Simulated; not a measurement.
## A run on SnAu₅ that went wrong

Intended: SnAu₅, r2SCAN, plane waves and PAW. The input:

```yaml
crystal:
  lattice:
    - [2.5459997064, 1.4699336158, 4.77767]
    - [-2.5459997064, 1.4699336158, 4.77767]
    - [0.0, -2.9398672317, 4.77767]
  atoms:
    - { symbol: Sn, position: [0.0, 0.0, 0.0] }
    - { symbol: Au, position: [0.6693, 0.6693, 0.6693] }
    - { symbol: Au, position: [0.3307, 0.3307, 0.3307] }
    - { symbol: Au, position: [0.5, 0.17365, 0.82635] }
    - { symbol: Au, position: [0.82635, 0.5, 0.17365] }
    - { symbol: Au, position: [0.17365, 0.82635, 0.5] }
basis:
  ecutwfc: 500
kpoints:
  mp_grid: { grid: [12, 12, 12] }
hamiltonian:
  xc: pbe96
scf:
  occupations: { method: gaussian, width: 0.1 }
output:
  forces: true
  stress: true
  eigenvalues: true
```

Command:

```bash
dft run input.yaml --threads 1 --pin off --max-ram 2560MiB --backend cpu --events-out ev --progress --plain --runs-dir out
```

Output, shortened:

```text
Error: YAML parse error: error: line 18 column 7: hamiltonian.xc: unknown variant `pbe96`, expected one of `lda`, `lda-pw`, `pw92`, `pbe`, `pbesol`, `rpbe`, `revpbe`, `blyp`, `pbe0`, `revpbe0`, `b3lyp`, `b3lyp5`, `hse06`, `wpbeh`, `hiss`, `lc_wpbe`, `cam_b3lyp`, `hf`, `r2scan`, `r2scanh`, `r2scan0`, `r2scan50`
  --> <input>:18:7
   |
16 |   mp_grid: { grid: [12, 12, 12] }
17 | hamiltonian:
18 |   xc: pbe96
   |       ^ hamiltonian.xc: unknown variant `pbe96`, expected one of `lda`, `lda-pw`, `pw92`, `pbe`, `pbesol`, `rpbe`, `revpbe`, `blyp`, `pbe0`, `revpbe0`, `b3lyp`, `b3lyp5`, `hse06`, `wpbeh`, `hiss`, `lc_wpbe`, `cam_b3lyp`, `hf`, `r2scan`, `r2scanh`, `r2scan0`, `r2scan50`
19 | scf:
20 |   occupations: { method: gaussian, width: 0.1 }
   |
```

Task: Name the fault and the cure.

Result: The fault is a functional's name that the program doesn't know. The name isn't in the program's list. The cure is a listed name.

The change to the input:

```diff
 hamiltonian:
-  xc: pbe96
+  xc: r2scan
```

The mended run converges, with a largest force of 0.107 eV/Å, no gap.

The mended run took 9.6 min on 1 thread of AMD EPYC (Zen 3), on a shared host, peak memory 1.5 GiB.